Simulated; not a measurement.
## SrAlSiH (P3m1): phonons

Level of theory: PBEsol, all-electron LAPW, scalar-relativistic.

Cell and atoms were relaxed beforehand by PAW with this functional.

The structure is one entry of a database and needn't be the stable phase.

Command:

```sh
dft run input.yaml --threads 1 --pin off --max-ram 3072MiB --backend cpu --events-out ev --progress --plain --runs-dir out
```

input.yaml:

```yaml
crystal:
  lattice:
    - [4.20614658821, 0.0, 0.0]
    - [-2.10307329411, 3.64262979743, 0.0]
    - [0.0, 0.0, 4.80008964422]
  atoms:
    - { symbol: Sr, position: [0.0, 0.0, 0.005296842485] }
    - { symbol: Al, position: [0.666666666667, 0.333333333333, 0.465051986413] }
    - { symbol: Si, position: [0.333333333333, 0.666666666667, 0.554743396912] }
    - { symbol: H, position: [0.666666666667, 0.333333333333, 0.09790777419] }
kpoints:
  mp_grid: { grid: [6, 6, 4] }
scf:
  occupations: { method: fixed }
hamiltonian:
  xc: pbesol
  pseudopotentials: { kind: all_electron, lapw: { basis_error: 0.0005 } }
phonons:
  supercell: [1, 1, 1]
```

Output:

```
Warning: RAYON_NUM_THREADS=1 ignored (pool sized by the plan → 1); use --threads N
LAPW: plane waves up to 9.392 Å⁻¹, error target 5.0e-4 eV per atom; small_component_spin mean_spin; H in spheres of 0.643 Å, 1 of its electrons in bands, Dirac shells []; Al in spheres of 1.066 Å, 11 of its electrons in bands, ...
Engine: dft, aarch64-unknown-linux-gnu
Pseudopotentials: kind: all_electron
Pseudopotential: Sr, LAPW, valence charge 28, lapw/all_electron/scalar/gaussian/Sr, Koelling and Harmon's equation, gaussian nucleus
Pseudopotential: Al, LAPW, valence charge 11, lapw/all_electron/scalar/gaussian/Al, Koelling and Harmon's equation, gaussian nucleus
Pseudopotential: Si, LAPW, valence charge 12, lapw/all_electron/scalar/gaussian/Si, Koelling and Harmon's equation, gaussian nucleus
Pseudopotential: H, LAPW, valence charge 1, lapw/all_electron/scalar/gaussian/H, Koelling and Harmon's equation, gaussian nucleus
Functional definition: PBEsol
  exchange = pbesol_x
  correlation = pbesol_c
davidson cushion auto → on  (no smearing: the cushion is to keep the highest requested band from converging to the state above it; pin scf.eigensolver.cushion to override)
Crystal: 4 atoms, lattice volume = 73.544 Å³
Basis set: ecut = 336.08466295622304 eV, 1023 PW (Γ), exchange–correlation at level 2
Bands: 32, of which v1, the nominal top of the filled ones, is band 26 counted from 1 (25 counted from 0)
Symmetry: 6 space group operations
k-points: 24 of 144 (time reversal used)
Non-local potential: Sr, projectors of the file, none
Non-local potential: Al, projectors of the file, none
Non-local potential: Si, projectors of the file, none
Non-local potential: H, projectors of the file, none
Initial density: superposition of atomic densities (chi_scale 0.1, normalization cell, long waves kept (reshape's long-wave potential 0.00 eV rms))
Initial wavefunctions: plane waves of lowest kinetic energy (no species holds an atomic orbital)
[... 88 lines left out ...]
preconditioner: auto → Resta (q_TF=auto, 2.575 Å⁻¹)  ε∞=2.9  [insulator: Δε(μ)=0.508 eV  Ē_g=12.551 eV  n_scr=20 (ndim 8)  ℏωp=17.3 eV  f_vac=0.000  ε∞_Penn≈2.9]
SCF iter   2: F=—  HF=-100957.151354 eV  |F-HF|=—  |Δ(HF+E_count)|=   4.40e-5  Δρ=1.92e-4  dr2=3.51e-5  ethr=3.31e-7  ⟨swp⟩=3.0  Hψ=4519  notcnv=0
iter 3 solved again at ethr=9.20e-10 eV; its pass at ethr=6.75e-8 eV (dr2=4.79e-7 eV) is discarded
SCF iter   3: F=—  HF=-100957.151344 eV  |F-HF|=—  |Δ(HF+E_count)|=   9.08e-6  Δρ=2.80e-5  dr2=4.80e-7  ethr=9.20e-10  ⟨swp⟩=2.1  Hψ=8170  notcnv=0
SCF iter   4: F=—  HF=-100957.151345 eV  |F-HF|=—  |Δ(HF+E_count)|=   2.60e-8  Δρ=5.01e-6  dr2=1.89e-8  ethr=9.20e-10  ⟨swp⟩=3.0  Hψ=4524  notcnv=0
SCF iter   5: F=—  HF=-100957.151345 eV  |F-HF|=—  |Δ(HF+E_count)|=   1.26e-8  Δρ=1.45e-6  dr2=1.56e-9  ethr=3.64e-11  ⟨swp⟩=3.0  Hψ=4600  notcnv=0
SCF iter   6: F=-100957.151345 eV  HF=-100957.151345 eV  |F-HF|=1.02e-10  |Δ(HF+E_count)|=   1.31e-9  Δρ=3.98e-7  dr2=1.41e-10  ethr=6.72e-12 (applied; sched 3.01e-12)  ⟨swp⟩=2.4  Hψ=4349  notcnv=0
SCF 9 converged in 6 iterations: F = -100957.151345 eV  dr2 = 1.41e-10
SCF converged after 9 iterations
Free energy (F): -100957.151808 eV
Harris-Foulkes:  -100957.151808 eV  (|F-HF|=5.68e-10)
Internal energy: -100957.151808 eV  (E = F + TS)
E sigma→0 (E₀):  -100957.151808 eV
Fermi energy:    8.633582 eV
--- Per-component energies (eV) ---
  E_band       = -4526.084827
  E_kinetic    = 103546.178537
  E_xc         = -3867.903666
  E_electrostatic = -200635.426679  (all electrons and nuclei)
  E_smearing   = -0.000000  (= −TS)
  E_closure    = 0.000000  (closes the sum)
  Σ components = -100957.151808   (vs F -100957.151808, Δ=0.00e0)
  Basis errors (estimates in eV, not in F): energy 2.3e-4 per atom: plane waves 2.1e-4 (1.2e-4 summed), levels above the bands 0.0e0, relativity 3.2e-8, radial functions 2.1e-5, core shells 3.5e-12; eigenvalues (radial functions ...
--- Forces (eV/Å), atoms counted from 1 ---
  atom   1  Sr     0.00000000     0.00000000     0.00194823
  atom   2  Al     0.00000000     0.00000000     0.00181661
  atom   3  Si    -0.00000000    -0.00000000    -0.00912780
  atom   4  H      0.00000000    -0.00000000     0.00536050
  max |Σ_I F_I| component: 2.47e-6 eV/Å
--- Phonons: 8 displaced members + reference (amplitude 0.01 Å, Σ member SCF iterations 45) ---
  symmetry images taken by strict's conditions (phonons.symmetry_images: auto; settled by no image being taken that strict refuses)
  ASR residual: 4.793e-4 → 0.000e0 eV/Å²; symmetrization residual: 4.624e-4 eV/Å²
  largest component of a force at the reference: 9.1e-3 eV/Å
  ASR residual per site (eV/Å²): 1.38e-4 1.37e-4 3.06e-4 4.79e-4
  Γ frequencies (cm⁻¹): 0.00 0.00 0.00 158.94 158.94 167.04 229.81 421.33 421.33 835.59 835.59 1183.60
  density of states and harmonic sums: on the 17×17×13 q-mesh, interpolated from the force constants of a 1×1×1 supercell (no non-analytic term)
  largest difference from the sums on the solved wave vectors: F 4.79e-1 eV, S 7.38e-4 and C_V 2.58e-4 eV/K
```

The run converged.

Zone-centre phonons:

Harmonic phonons of a crystal by Kohn-Sham DFT at the given cell, standard atomic masses, acoustic sum rule imposed; negative wavenumbers are unstable modes; optical zone-centre levels upwards with Mulliken labels, activity, and the element with most of the kinetic energy.

```
Point group : 3m
```

```
number  phonon wavenumber (cm⁻¹)  label  infrared  raman  lead element
     1                     158.9      E       yes    yes            Sr
     2                       167     A1       yes    yes            Si
     3                     229.8     A1       yes    yes            Al
     4                     421.3      E       yes    yes            Al
     5                     835.6      E       yes    yes             H
     6                      1184     A1       yes    yes             H
```

Known limits: zone-boundary modes aren't tested; no LO-TO term at the zone centre.

Time and hardware: 6.9 min on 1 thread of Arm Neoverse V1, on a shared host, peak memory 0.47 GiB.
